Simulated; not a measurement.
Set up this calculation, as the native input.

* Task: band structure
* Functional: r2SCAN
* Potentials or basis: built-in PAW
* Cutoff: 500 eV (not typed: the program's choice for these potentials)
* k mesh: 9 × 9 × 8
* Occupations: fermi-dirac, width 0.05 eV
* Spin: no spin polarisation
* Path: [["G", "X", "M", "G", "Z", "R", "A", "Z"], ["X", "R"], ["M", "A"]]
* Points for each segment of the path: 14

NbRu:

```
Ru Nb
1.0
     3.00000    0.00000    0.00000
     0.00000    3.00000    0.00000
     0.00000    0.00000    3.38000
Ru Nb
1 1
Direct
  0.50000 0.50000 0.50000
  0.00000 0.00000 0.00000
```

The input as run:

input.yaml

```yaml
crystal:
  lattice:
    - [3.0, 0.0, 0.0]
    - [0.0, 3.0, 0.0]
    - [0.0, 0.0, 3.38]
  atoms:
    - { symbol: Ru, position: [0.5, 0.5, 0.5] }
    - { symbol: Nb, position: [0.0, 0.0, 0.0] }
hamiltonian:
  xc: r2scan
  pseudopotentials: { kind: paw }
kpoints:
  mp_grid: { grid: [9, 9, 8] }
  band_path:
    path:
      - [[0.0, 0.0, 0.0], [0.0, 0.5, 0.0], [0.5, 0.5, 0.0], [0.0, 0.0, 0.0], [0.0, 0.0, 0.5], [0.0, 0.5, 0.5], [0.5, 0.5, 0.5], [0.0, 0.0, 0.5]]
      - [[0.0, 0.5, 0.0], [0.0, 0.5, 0.5]]
      - [[0.5, 0.5, 0.0], [0.5, 0.5, 0.5]]
    npoints: 14
scf:
  occupations: { method: fermi_dirac, width: 0.05 }
  n_extra_bands: 6
output:
  forces: true
  stress: true
  eigenvalues: true
  fatbands: true
```

Potentials or basis: built-in PAW.

Run with:

```sh
$ dft run input.yaml --threads 2 --pin off --max-ram 5632MiB --backend cpu --events-out ev --progress --plain --runs-dir out
```

It gave:

```yaml
Pressure: 9.8 GPa
Band_gap_on_the_k_mesh: none (metal or under the smearing width)
```

Caveat: the PAW data sets come from PBE, with cores solved anew for the run's functional, which leaves a small shift of forces and pressure.

Wall time 9.9 s on 2 threads of Intel(R) Xeon(R) Processor @ 2.50GHz (Skylake/Cascade Lake), with other jobs on the host, peak memory 0.43 GiB.
